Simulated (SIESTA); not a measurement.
Crystal: Ac.

```
Ac
1.0
     0.00000    2.65550    2.65550
     2.65550    0.00000    2.65550
     2.65550    2.65550    0.00000
Ac
1
Direct
  0.00000 0.00000 0.00000
```

* Program: SIESTA 5.4.2
* Task: single point
* Functional: PBE
* Potentials or basis: unnamed-code NC actinides (PBE files)
* Basis: DZP (energy shift 0.002 Ry; radii capped at 9.5 bohr)
* Grid cutoff: 800 Ry
* Energy shift: 0.002 Ry
* k mesh: 9 × 9 × 9
* Occupations: fermi-dirac, width 0.05 eV
* Spin: no spin polarisation

On this cell: pressure 19.2 GPa; band gap on the k mesh none (metal or under the smearing width).

The same run follows on a disturbed copy (cell strained at random at fixed volume):

```
Ac
1.0
    -0.04606    2.66445    2.78222
     2.51965   -0.00122    2.73737
     2.53683    2.63678   -0.01839
Ac
1
Direct
  0.98796 0.00686 0.99481
```

Problem. What does the disturbed cell give?

Solution. The energy (extrapolated to zero smearing) moves by +21.6 meV/atom; pressure 14.7 GPa; band gap on the k mesh none (metal or under the smearing width).

Stress tensor (GPa, compression positive):
```
16.14 -0.91  0.15
-0.91 15.29 -2.17
 0.15 -2.17 12.70
```

Caveats: semicore shells carry a single zeta, which can move pressures by several GPa and volumes by a few percent; spin-orbit coupling is left out, which moves the levels of the heavy elements; the basis of atomic orbitals isn't converged, which shifts pressures, moduli and gaps; so large a pressure means that the cell lies far from this level's equilibrium, or that cutoff or potentials fall short (some runs).

Time and hardware: two timed runs behind this (PBE single point) needed 47 s of wall time each, on one thread of AMD EPYC 9R14 (Zen 4). Launch command: `siesta < Ac.fdf > Ac.out 2>&1`. The hosts were shared with other jobs.
